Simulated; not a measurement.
YN:

```
CELL_PARAMETERS angstrom
0.00000 2.64799 2.64799
2.64799 0.00000 2.64799
2.64799 2.64799 0.00000
ATOMIC_POSITIONS crystal
Y 0.00000 0.00000 0.00000
N 0.25000 0.25000 0.25000
```

The cell comes from a database or a generator and needn't be the stable form of this composition.

| Item | Value |
| --- | --- |
| Program | unnamed code |
| Task | relaxation of cell and atoms |
| Functional | HSE03 |
| Potentials or basis | built-in PAW |
| Cutoff | 420 eV (not typed: the program's choice for these potentials) |
| k mesh | 5 × 5 × 5 |
| Occupations | fermi-dirac, width 0.05 eV |
| Spin | no spin polarisation |

At the start: volume 18.57 Å³/atom.

Question: Where does the relaxation end?

Answer: It ends after 6 steps and the volume is 18.14 Å³/atom (-2.3 %); space group F-43m (No. 216, to 0.05 Å).

The path:
| step | energy change (eV) | largest force (eV/Å) | volume (Å³) |
| --- | --- | --- | --- |
| 1 | 0.0000 | 0.0000 | 37.13 |
| 2 | -0.0063 | 0.0000 | 35.82 |
| 3 | -0.0081 | 0.0000 | 36.31 |
| 4 | -0.0071 | 0.0000 | 36.31 |
| 5 | -0.0071 | 0.0000 | 36.28 |
| 6 | -0.0070 | 0.0000 | 36.28 |

Final structure:
```cif
data_structure
_symmetry_space_group_name_H-M 'P 1'
_symmetry_Int_Tables_number 1
_cell_length_a 3.7159
_cell_length_b 3.7159
_cell_length_c 3.7159
_cell_angle_alpha 60.000
_cell_angle_beta 60.000
_cell_angle_gamma 60.000
_cell_volume 36.28
loop_
_atom_site_label
_atom_site_type_symbol
_atom_site_fract_x
_atom_site_fract_y
_atom_site_fract_z
_atom_site_occupancy
Y1 Y 0.00000 0.00000 0.00000 1
N1 N 0.25000 0.25000 0.25000 1
```

Caveat: the plane-wave basis is chosen anew once the cell has moved, so the energies of steps on either side of that aren't comparable; the PAW data sets come from PBE, with cores solved anew for the run's functional, which leaves a small shift of forces and pressure.

The HSE03 cell relaxation behind this (2 atoms in its input) took 31 s (wall time) on one NVIDIA H100 GPU, with 2 threads of AMD EPYC 7R13 (Zen 3). The host was shared, and the program was a development build.
